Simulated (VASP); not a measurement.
# NaFeO2 (R-3m) in VASP: convergence with SIGMA

Aim: find how far SIGMA must go before the results for NaFeO2 settle, at LDA. This setting moves, with any that are tied to it; all else stays.

Everything below comes from runs of VASP 6.6.1. Logs are shortened: lines on timing, memory, paths and dates and some standing lists are left out, and cuts for length are marked.

## (1) Starting point

Symmetry: R-3m, No. 166, trigonal system. Conventional cell: a = 3.018 Å, b = 3.018 Å, c = 16.011 Å, α = 90.00°, β = 90.00°, γ = 120.00°. Fe (site symmetry -3m) has 6 O at 2.06 Å as nearest neighbours. Around Na (site symmetry -3m) lie 6 O at 2.35 Å. Around O (site symmetry 3m) lie 3 Fe at 2.06 Å and 3 Na at 2.35 Å.

The cell is a database's computed one.

## (2) With SIGMA 0.3 eV

Contents of INCAR:

```
PREC     = Accurate       # precision mode
ENCUT    = 500            # plane-wave cutoff, eV
EDIFF    = 1E-6           # SCF threshold, eV
ISMEAR   = 1              # smearing method
SIGMA    = 0.3            # smearing width, eV
LREAL    = False          # projectors in reciprocal space
LASPH    = True           # aspherical terms in the spheres
NELM     = 150            # most SCF steps
ALGO     = Fast           # electronic algorithm
ISIF     = 2              # what is computed and relaxed
LWAVE    = False          # write WAVECAR
LCHARG   = False          # write CHGCAR
ISPIN    = 2              # spin polarisation
MAGMOM   = 3 0 0 0        # initial moments
LORBIT   = 11             # projections on sites
LMAXMIX  = 4              # l up to which the mixer works
NBANDS   = 22             # bands
```

Contents of KPOINTS:

```
regular mesh
0
Gamma
  10 10 10
```

Contents of POSCAR:

```
NaFeO2
1.0
    1.5090029946      0.8712232851      5.3370547170
   -1.5090029946      0.8712232851      5.3370547170
    0.0000000000     -1.7424465703      5.3370547170
Fe Na O
1 1 2
Direct
    0.5000000000      0.5000000000      0.5000000000
    0.0000000000      0.0000000000      0.0000000000
    0.2348611600      0.2348611600      0.2348611600
    0.7651388400      0.7651388400      0.7651388400
```

Potentials or basis: VASP PAW LDA potentials, release 64 (Fe, Na, O).

Run with:

```console
$ cat potpaw_LDA.64/Fe/POTCAR potpaw_LDA.64/Na/POTCAR potpaw_LDA.64/O/POTCAR > POTCAR
$ mpirun -np 1 vasp_std > vasp.out
```

OUTCAR:

```text
PREC = Accurate
   ENCUT = 500
   EDIFF = 1E-6
   ISMEAR = 1
   LREAL = False
   LASPH = True
   NELM = 150
   ISIF = 2
   ISPIN = 2
   LORBIT = 11

 Found    116 irreducible k-points:

 Following reciprocal coordinates:
            Coordinates               Weight
  0.000000  0.000000  0.000000      1.000000
  0.100000 -0.000000  0.000000      6.000000
  0.200000 -0.000000  0.000000      6.000000
  0.300000  0.000000  0.000000      6.000000
  0.400000 -0.000000  0.000000      6.000000
  0.500000  0.000000  0.000000      3.000000
   k-points           NKPTS =    116   k-points in BZ     NKDIM =    116   number of bands    NBANDS=     22
   number of dos      NEDOS =    301   number of ions     NIONS =      4
   total plane-waves  NPLWV =  74088
   dimension x,y,z NGX =    42 NGY =   42 NGZ =   42
   dimension x,y,z NGXF=    84 NGYF=   84 NGZF=   84
   ions per type =               1   1   2
   NGX,Y,Z   is equivalent  to a cutoff of  12.44, 12.44, 12.44 a.u.
   NGXF,Y,Z  is equivalent  to a cutoff of  24.87, 24.87, 24.87 a.u.
 SYSTEM =  unknown system
   PREC   = accura    normal or accurate (medium, high low for compatibility)
   ISTART =      0    job   : 0-new  1-cont  2-samecut
   ICHARG =      2    charge: 1-file 2-atom 10-const
   ISPIN  =      2    spin polarized calculation?
   LNONCOLLINEAR =      F non collinear calculations
   LSORBIT =      F    spin-orbit coupling
   LASPH  =      T    aspherical Exc in radial PAW
   ENCUT  =  500.0 eV  36.75 Ry    6.06 a.u.  10.24 10.24 10.24*2*pi/ulx,y,z
   NELM   =    150;   NELMIN=  2; NELMDL= -5     # of ELM steps
   EDIFF  = 0.1E-05   stopping-criterion for ELM
   LREAL  =      F    real-space projection
[... 213 lines left out ...]
  band No.  band energies     occupation
      1     -15.0208      1.00000
      2     -13.7839      1.00000
      3      -2.2961      1.00000
      4      -0.5573      1.00000
      5      -0.5573      1.00000
      6       1.4880      1.00000
[... 139 lines left out ...]
     21      20.3082      0.00000
     22      20.3719      0.00000

 [... further k-points ...]

------------------------ aborting loop because EDIFF is reached ----------------------------------------

  FORCE on cell =-STRESS in cart. coord.  units (eV):
  Direction    XX          YY          ZZ          XY          YZ          ZX
  --------------------------------------------------------------------------------------
  -------------------------------------------------------------------------------------
  Total       -5.4677907     -5.4677907     -4.6358702      0.0000000      0.0000000      0.0000000
  in kB     -208.0894128   -208.0894128   -176.4287544      0.0000000      0.0000000      0.0000000
  external PRESSURE =    -197.5358600 kB  Pullay stress =       0.0000000 kB

 VOLUME and BASIS-vectors are now :
 -----------------------------------------------------------------------------
  energy-cutoff  :      500.00
  volume of cell :       42.10
      direct lattice vectors                 reciprocal lattice vectors
     1.509002995  0.871223285  5.337054717     0.331344604  0.191301896  0.062456420
    -1.509002995  0.871223285  5.337054717    -0.331344604  0.191301896  0.062456420
     0.000000000 -1.742446570  5.337054717     0.000000000 -0.382603793  0.062456420

 POSITION                                       TOTAL-FORCE (eV/Angst)
 -----------------------------------------------------------------------------------
      0.00000     -0.00000      8.00558         0.000000     -0.000000      0.000000
      0.00000      0.00000      0.00000        -0.000000      0.000000      0.000000
      0.00000     -0.00000      3.76040         0.000000      0.000000     -1.143895
      0.00000     -0.00000     12.25076         0.000000     -0.000000      1.143895
 -----------------------------------------------------------------------------------
    total drift:                                0.000000     -0.000000      0.000000

  FREE ENERGIE OF THE ION-ELECTRON SYSTEM (eV)
  ---------------------------------------------------
  free  energy   TOTEN  =       -27.4866737286 eV

  energy  without entropy=      -27.4740406253  energy(sigma->0) =      -27.48246269

 total charge

# of ion       s       p       d       tot
------------------------------------------
    1        0.353   0.487   6.072   6.912
    2        0.068   0.062   0.000   0.130
    3        1.554   3.367   0.000   4.922
    4        1.554   3.367   0.000   4.922
--------------------------------------------------
tot          3.529   7.284   6.072  16.886

 magnetization (x)

# of ion       s       p       d       tot
------------------------------------------
    1        0.012   0.017   2.309   2.338
    2        0.006   0.003   0.000   0.008
    3        0.009   0.045   0.000   0.055
    4        0.009   0.045   0.000   0.055
--------------------------------------------------
tot          0.037   0.110   2.309   2.456
```

OSZICAR:

```text
N       E                     dE             d eps       ncg     rms          rms(c)
DAV:   1     0.148860796743E+03    0.14886E+03   -0.89198E+03 10208   0.951E+02
[... 11 lines left out ...]
RMM:  13    -0.274901817988E+02    0.12220E-01   -0.44851E-03 12803   0.605E-01    0.820E-01
RMM:  14    -0.274876761684E+02    0.25056E-02   -0.52276E-03 13911   0.531E-01    0.428E-01
RMM:  15    -0.274875135678E+02    0.16260E-03   -0.73452E-04 12639   0.193E-01    0.507E-01
RMM:  16    -0.274869153915E+02    0.59818E-03   -0.83542E-04 12448   0.274E-01    0.224E-01
RMM:  17    -0.274866974737E+02    0.21792E-03   -0.15377E-04 12538   0.108E-01    0.889E-02
RMM:  18    -0.274866736219E+02    0.23852E-04   -0.17627E-05 12382   0.337E-02    0.216E-02
RMM:  19    -0.274866737286E+02   -0.10671E-06   -0.43794E-06 12478   0.190E-02
   1 F= -.27486674E+02 E0= -.27482463E+02  d E =-.126331E-01  mag=     2.5209
```

stdout:

```text
POSCAR found type information on POSCAR FeNaO
 POSCAR found :  3 types and       4 ions
 scaLAPACK will be used
 LDA part: xc-table for (Slater(with rela. corr.)+CA(PZ))
 , standard interpolation
 POSCAR, INCAR and KPOINTS ok, starting setup
 FFT: planning ... GRIDC
 FFT: planning ... GRID_SOFT
 FFT: planning ... GRID
 WAVECAR not read
 entering main loop
```

It took 16 min on 1 thread of Intel Xeon Platinum 8259CL at 2.50GHz (Skylake/Cascade Lake), shared host; peak memory 0.33 GiB.

What came out:

```yaml
Free_energy: -27.4867 eV
Pressure: -19.8 GPa
Largest_force: 1.144 eV/Å
Band_gap_on_the_k_mesh: none (metal or under the smearing width)
Net_moment: 2.53 μB per cell
Site_moments: Fe +2.34; Na +0.01; O +0.06 μB
Valence_electrons_inside_the_program's_atomic_spheres: Fe 6.91; Na 0.13; O 4.92
```

## (3) With SIGMA 0.2 eV

Changes to INCAR since step 2:

```diff
@@ -4,3 +4,3 @@
 ISMEAR   = 1              # smearing method
-SIGMA    = 0.3            # smearing width, eV
+SIGMA    = 0.2            # smearing width, eV
 LREAL    = False          # projectors in reciprocal space
```

KPOINTS is that of step 2.

POSCAR is that of step 2.

Potentials or basis: VASP PAW LDA potentials, release 64 (Fe, Na, O).

Run with:

```console
$ cat potpaw_LDA.64/Fe/POTCAR potpaw_LDA.64/Na/POTCAR potpaw_LDA.64/O/POTCAR > POTCAR
$ mpirun -np 1 vasp_std > vasp.out
```

It took 15 min on 1 thread of Intel Xeon Platinum 8259CL at 2.50GHz (Skylake/Cascade Lake), shared host; peak memory 0.34 GiB.

What came out:

* Free energy: -27.4852 eV
* Pressure: -20.8 GPa
* Largest force: 1.248 eV/Å
* Band gap on the k mesh: none (metal or under the smearing width)
* Net moment: 2.31 μB per cell
* Site moments: Fe +2.16; Na +0.01; O +0.04 μB
* Valence electrons inside the program's atomic spheres: Fe 6.92; Na 0.13; O 4.92

## (4) With SIGMA 0.15 eV

Changes to INCAR since step 3:

```diff
@@ -4,3 +4,3 @@
 ISMEAR   = 1              # smearing method
-SIGMA    = 0.2            # smearing width, eV
+SIGMA    = 0.15           # smearing width, eV
 LREAL    = False          # projectors in reciprocal space
```

KPOINTS is that of step 3.

POSCAR is that of step 3.

Run with:

```console
$ cat potpaw_LDA.64/Fe/POTCAR potpaw_LDA.64/Na/POTCAR potpaw_LDA.64/O/POTCAR > POTCAR
$ mpirun -np 1 vasp_std > vasp.out
```

Run time: 16 min. Hardware: 1 thread of Intel Xeon Platinum 8259CL at 2.50GHz (Skylake/Cascade Lake), shared host; peak memory 0.33 GiB.

Results:

```yaml
Free_energy: -27.4848 eV
Pressure: -21.2 GPa
Largest_force: 1.278 eV/Å
Band_gap_on_the_k_mesh: none (metal or under the smearing width)
Net_moment: 2.23 μB per cell
Site_moments: Fe +2.09; Na +0.01; O +0.03 μB
Valence_electrons_inside_the_program's_atomic_spheres: Fe 6.93; Na 0.13; O 4.92
```

## (5) With SIGMA 0.1 eV

Changes to INCAR since step 4:

```diff
@@ -4,3 +4,3 @@
 ISMEAR   = 1              # smearing method
-SIGMA    = 0.15           # smearing width, eV
+SIGMA    = 0.1            # smearing width, eV
 LREAL    = False          # projectors in reciprocal space
```

KPOINTS is that of step 4.

POSCAR is that of step 4.

Run with:

```console
$ cat potpaw_LDA.64/Fe/POTCAR potpaw_LDA.64/Na/POTCAR potpaw_LDA.64/O/POTCAR > POTCAR
$ mpirun -np 1 vasp_std > vasp.out
```

It took 16 min on 1 thread of Intel Xeon Platinum 8259CL at 2.50GHz (Skylake/Cascade Lake), shared host; peak memory 0.34 GiB.

Results:

| Quantity | Value |
| --- | --- |
| Free energy | -27.4845 eV |
| Pressure | -21.5 GPa |
| Largest force | 1.286 eV/Å |
| Band gap on the k mesh | none (metal or under the smearing width) |
| Net moment | 2.18 μB per cell |
| Site moments | Fe +2.06; Na +0.01; O +0.03 μB |
| Valence electrons inside the program's atomic spheres | Fe 6.93; Na 0.13; O 4.92 |

## (6) With SIGMA 0.05 eV

Changes to INCAR since step 5:

```diff
@@ -4,3 +4,3 @@
 ISMEAR   = 1              # smearing method
-SIGMA    = 0.1            # smearing width, eV
+SIGMA    = 0.05           # smearing width, eV
 LREAL    = False          # projectors in reciprocal space
```

KPOINTS is that of step 5.

POSCAR is that of step 5.

Potentials or basis: VASP PAW LDA potentials, release 64 (Fe, Na, O).

Run with:

```console
$ cat potpaw_LDA.64/Fe/POTCAR potpaw_LDA.64/Na/POTCAR potpaw_LDA.64/O/POTCAR > POTCAR
$ mpirun -np 1 vasp_std > vasp.out
```

Run time: 37 min. Hardware: 1 thread of Intel Xeon Platinum 8259CL at 2.50GHz (Skylake/Cascade Lake), shared host.

The run was cut off at its time limit.

## (7) With SIGMA 0.02 eV

Changes to INCAR since step 6:

```diff
@@ -4,3 +4,3 @@
 ISMEAR   = 1              # smearing method
-SIGMA    = 0.05           # smearing width, eV
+SIGMA    = 0.02           # smearing width, eV
 LREAL    = False          # projectors in reciprocal space
```

KPOINTS is that of step 6.

POSCAR is that of step 6.

Run with:

```console
$ cat potpaw_LDA.64/Fe/POTCAR potpaw_LDA.64/Na/POTCAR potpaw_LDA.64/O/POTCAR > POTCAR
$ mpirun -np 1 vasp_std > vasp.out
```

Wall time 11 min (1 thread of Intel Xeon Platinum 8259CL at 2.50GHz (Skylake/Cascade Lake), shared host); peak memory 0.34 GiB.

What came out:

```
Free energy                                           : -27.4869 eV
Pressure                                              : -20.7 GPa
Largest force                                         : 1.211 eV/Å
Band gap on the k mesh                                : none (metal or under the smearing width)
Net moment                                            : 2.34 μB per cell
Site moments                                          : Fe +2.19; Na +0.01; O +0.04 μB
Valence electrons inside the program's atomic spheres : Fe 6.92; Na 0.13; O 4.92
```

## (8) Result

| SIGMA | energy less the tightest run, at zero smearing (meV/atom) | pressure (GPa) | largest force (eV/Å) | largest site moment (μB) | SCF cycles | CPU time (s) | peak memory (GiB) |
| --- | --- | --- | --- | --- | --- | --- | --- |
| 0.3 eV | 1.10 | -19.75 | 1.144 | 2.34 | 19 | 970 | 0.33 |
| 0.2 eV | 0.49 | -20.81 | 1.248 | 2.16 | 21 | 920 | 0.34 |
| 0.15 eV | 0.61 | -21.24 | 1.278 | 2.09 | 21 | 950 | 0.33 |
| 0.1 eV | 0.62 | -21.48 | 1.286 | 2.06 | 20 | 970 | 0.34 |
| 0.05 eV | timed out after 2200 s | - | - | - | - | - | - |
| 0.02 eV | 0.00 | -20.68 | 1.211 | 2.19 | 17 | 670 | 0.34 |

Against the tightest run, the energy stays within 1 meV/atom from 0.2 eV on. Not settled before the last step: the pressure (to 0.1 GPa), the largest force (to 0.005 eV/Å), the largest site moment (to 0.02 μB). Narrower smearing needs a denser k mesh, so at a fixed mesh the narrowest width isn't the most accurate. The tightest run that finished is the yardstick and may itself not be fully converged.

Caveats: a cell with one magnetic atom can't hold antiferromagnetic order, which such compounds often take; semilocal functionals often make such compounds metallic where correlation or magnetic order opens a gap, which also shifts bond lengths; forces of over 1 eV/Å show positions far from the minimum, so gaps and moduli don't describe the material at rest.
